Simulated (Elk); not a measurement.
O K-edge absorption of SmO

```
Sm O
1.0
     0.00000    2.48322    2.48322
     2.48322    0.00000    2.48322
     2.48322    2.48322    0.00000
Sm O
1 1
Cartesian
  0.0000 0.0000 0.0000
  2.4832 2.4832 2.4832
```

Atom numbers follow the list: Sm1, O2.

The cell is the one relaxed in the Materials Project (mp-1611), not relaxed further here; entries there can be hypothetical.

Semilocal functionals without a Hubbard term describe localised f shells poorly; where the shell is localised, the real material differs.

Runs of this kind can end on a higher state of the open shell or of the magnetic order, so this needn't be the ground state of the method.

No spin–orbit coupling, which matters for the heavy atoms here.

Theory: DFT, PBE, all-electron APW+lo, Dirac cores, scalar-relativistic bands (Elk 11.2.3 with local patches).

Numerical set-up: a Γ-centred 10×10×10 k mesh, Fermi–Dirac smearing of 0.272 eV, R·Kmax = 8 on the mean sphere radius, lmax = 10, spin-polarised from start moments Sm1 up, ending with a cell moment of 5.78 μB; no run of a second program bears this one out, and levels, gaps and moments can depend on Elk's basis and start.

The O 1s shell is put among the bands by a local orbital, and Im ε is summed over dipole transitions between independent particles: no core hole and no many-body shifts, Lorentzian width 0.27 eV, then smoothed by a Gaussian of σ = 0.45 eV. The mean is that of the xx, yy and zz components. Energies count from the threshold (the core level to the lowest empty state), 507 eV on the Kohn–Sham scale; measured edges lie higher. Heights depend on the basis, and the smearing of the occupations adds weight just under the threshold. Peak positions grow less certain, by 1 to 2 eV, past some 12 eV over an onset, and fine ripples come from the finite k mesh.

Intensity scaled to 100 at the maximum of the mean:

| E − threshold (eV) | mean |
| --- | --- |
| -1.4 | 4 |
| -0.8 | 8 |
| -0.1 | 16 |
| 0.5 | 26 |
| 1.1 | 43 |
| 1.8 | 63 |
| 2.4 | 75 |
| 3.1 | 87 |
| 3.7 | 95 |
| 4.3 | 87 |
| 5.0 | 81 |
| 5.6 | 76 |
| 6.2 | 75 |
| 6.9 | 81 |
| 7.5 | 96 |
| 8.1 | 99 |
| 8.8 | 88 |
| 9.4 | 63 |
| 10.0 | 51 |
| 10.7 | 46 |
| 11.3 | 45 |
| 11.9 | 38 |
| 12.6 | 30 |
| 13.2 | 27 |
| 13.8 | 27 |
| 14.5 | 30 |
| 15.1 | 30 |
| 15.7 | 26 |
| 16.4 | 19 |
| 17.0 | 15 |
| 17.7 | 16 |

Question: List the distinct peaks of the mean spectrum (prominence of 5 units or more within this range), on the full energy grid.

Answer: 3.7 eV (95), 7.8 eV (100).

Run time: the Elk run behind this (2 atoms in its input) took 7.3 min of wall time on one thread (processor not recorded).
